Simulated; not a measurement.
**FeRh: strain energy, fitted**

FeRh, Pm-3m, a = 3.008 Å. The structure is a Materials Project entry; whether it is the stable form wasn't checked. The program: PBE, PAW, 420 eV, Γ-centred 14×14×14 mesh on 2 atoms, Gaussian smearing 0.10 eV; collinear spin, largest moment 3.2 μB. Series: biaxial strain in the a-b plane, c and atoms relaxed; x is the strain in per cent. y is the free energy over the unstrained cell, V0 = 13.612 Å³/atom.

| x (%) | y (meV/atom) |
| --- | --- |
| -3.0 | 14.13 |
| -1.5 | ? |
| 0.0 | 0.00 |
| 1.5 | 4.05 |
| 3.0 | 15.80 |

Problem. Fit y = c2 x² + c3 x³ to the other rows, turn c2 into a modulus, and predict the missing energy.

Solution. Least squares on the rows shown. y = 1.6655 x² + 0.031381 x³. In eV per unit strain² c2 is 16.66; M is the biaxial modulus (E = M V0 ε²): 16.66 × 160.2 / (13.612) = 196 GPa. At x = -1.5 the fit asked for gives 3.64 meV/atom. The run gave 3.99 meV/atom, so the fit is 0.35 meV/atom too low, 2.2 % of the span of the series, against an rms of 0.12 meV/atom on the fitted rows. With a term in x⁴ added, a fit to the same known rows (none to spare) predicts 3.84 meV/atom, which recovers part of the miss; the known rows don't hold the rest.

Only parallel moments were tried here. The moments are parallel here; the real alloy orders antiferromagnetically, with another cell and stiffness.

2 further runs of this set didn't finish or converge.

Wall times with 2 atoms in the input, where recorded: PBE single point, 15 s; PBE cell relaxation (4 runs), 2.9 to 3.9 min each. They ran on one thread (processor not recorded). Each time covers all that its run computed. The program was a development build.
